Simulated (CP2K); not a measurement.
Crystal: BaC2.

```
Ba C
1.0
     4.78754    0.00000    0.00000
     0.73076    4.73144    0.00000
    -2.75915   -2.36572    3.11625
Ba C
1 2
Direct
  0.00000 0.00000 0.00000
  0.41299 0.41299 0.00000
  0.58701 0.58701 0.00000
```

The cell comes from a database or a generator and needn't be the stable form of this composition.

| Property | Result |
| --- | --- |
| Program | CP2K 2026.2 |
| Task | single point |
| Functional | PBEsol |
| Potentials or basis | POTENTIAL_UZH Ba GTH-PBE-q10, C GTH-PBE-q4; TZVP-MOLOPT-PBE-GTH basis |
| Density cutoff | 6123 eV |
| k mesh | 9 × 9 × 9 |
| Occupations | fermi-dirac, width 0.05 eV |
| Spin | no spin polarisation |

On this cell: pressure -1.3 GPa; largest force 0.351 eV/Å; band gap on the k mesh 1.52 eV, indirect (least direct gap 2.27 eV).

The same run follows on a disturbed copy (atoms moved at random, drawn with an rms of 0.05 Å):

```
Ba C
1.0
     4.78754    0.00000    0.00000
     0.73076    4.73144    0.00000
    -2.75915   -2.36572    3.11625
Ba C
1 2
Direct
  0.00724 0.98409 0.99964
  0.40291 0.41242 0.99864
  0.57970 0.58688 0.00336
```

**Question.** What changes?

**Answer.** The energy moves by +3.6 meV/atom; pressure -0.9 GPa; largest force 0.772 eV/Å; band gap on the k mesh 1.53 eV, indirect (least direct gap 2.28 eV).

Forces on the atoms (eV/Å):
```
Ba  -0.113  0.112  0.007
C   -0.522 -0.552 -0.004
C    0.635  0.440 -0.003
```

Stress tensor (GPa, compression positive):
```
-0.46  0.67  0.07
 0.67 -0.75  0.06
 0.07  0.06 -1.60
```

Caveats: the potentials were made for another functional, which shifts forces and pressure; spin-orbit coupling is left out, which moves the levels of the heavy elements; an odd mesh through Γ misses points on the zone boundary, where band edges often lie; the basis of atomic orbitals isn't converged, which shifts pressures, moduli and gaps.

Of two timed runs behind this (PBEsol single point; inputs of 3 atoms), the shorter took 98 s of wall time and the longer 2.1 min, on one thread of Arm Neoverse V2. Launch command: `OMP_NUM_THREADS=1 cp2k.psmp -i bac2_scf.inp -o bac2_scf.out`. The hosts were shared with other jobs.
